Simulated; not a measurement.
How SrCa stores the work of compression

Theory: DFT PBE, scalar-relativistic, plane waves, PAW. Settings: 420 eV cutoff, 12×12×6 k-mesh, Gaussian smearing of 0.10 eV, no spin polarisation.

Starting point, cell and atoms relaxed:

```
Sr Ca
1.0
     4.09119    0.00000    0.00000
    -2.04559    3.54307    0.00000
     0.00000    0.00000    6.70899
Sr Ca
1 1
Direct
  0.66667 0.33333 0.50000
  0.00000 0.00000 0.00000
```

Cell and atoms were relaxed at each target pressure within the start's symmetry (P-6m2), at zero temperature; other phases can be more stable under pressure. H = E + PV with P the target; E is the free energy at the smearing used, whose derivative the pressure is, per atom and counted from zero pressure. The mesh named is that at zero pressure; some other pressures ran on another.

```tsv
P (GPa)	V (Å³/atom)	E − E0 (meV)	H − H0 (meV)
0	48.625	0.0	0.0
3	41.053	63.8	832.5
8	34.258	284.5	1995.0
15	29.078	645.6	3368.0
30	23.026	1462.5	5774.0
60	16.678	3160.3	9406.0
```

Thermodynamics gives dH/dP = V along a relaxed path. Integrate V over P by the trapezoid rule and compare with the computed enthalpies.

With 1 eV/Å³ = 160.22 GPa, each step adds the mean volume times ΔP / 160.22:
| P (GPa) | ∫V dP (meV) | H − H0 (meV) | difference (meV) |
| --- | --- | --- | --- |
| 3 | 839.6 | 832.5 | 7.1 |
| 8 | 2014.7 | 1995.0 | 19.7 |
| 15 | 3398.3 | 3368.0 | 30.3 |
| 30 | 5837.4 | 5774.0 | 63.4 |
| 60 | 9554.5 | 9406.0 | 148.6 |

V(P) curves upward, so the trapezoid rule runs high; integrating a smooth curve through the same points puts that excess at about 121.5 meV at 60 GPa, against the 148.6 meV found. What is left comes from the shape of V(P) between points this far apart, and from the mesh, the smearing and the stress tolerance.

At 60 GPa, how much of the enthalpy change is stored energy and how much is the PV term?

E rises by 3160 meV/atom and PV is 60 × 16.678 / 160.22 = 6246 meV/atom, so PV makes 66 % of ΔH. So between rival structures at high pressure a small difference in volume can outweigh the difference in energy: 1 % of this volume is worth 62.5 meV/atom at this pressure.

What bulk modulus do the lowest pressures give?

From the pressures that the runs reached, 0.01 GPa (48.625 Å³) and 2.99 GPa (41.053 Å³), B = −ΔP/Δln V = 2.98 / 0.1693 = 18 GPa, a mean over that range.

Cost: 6 of the runs behind this (inputs of 2 atoms) took 10 to 74 s of wall time each (median 54 s), on 1 to 2 threads of Intel Xeon 6975P-C (Granite Rapids), where recorded. For example: PBE cell relaxation, 10 s on 2 threads. Some hosts were shared, so the times are rough. The program was a development build.
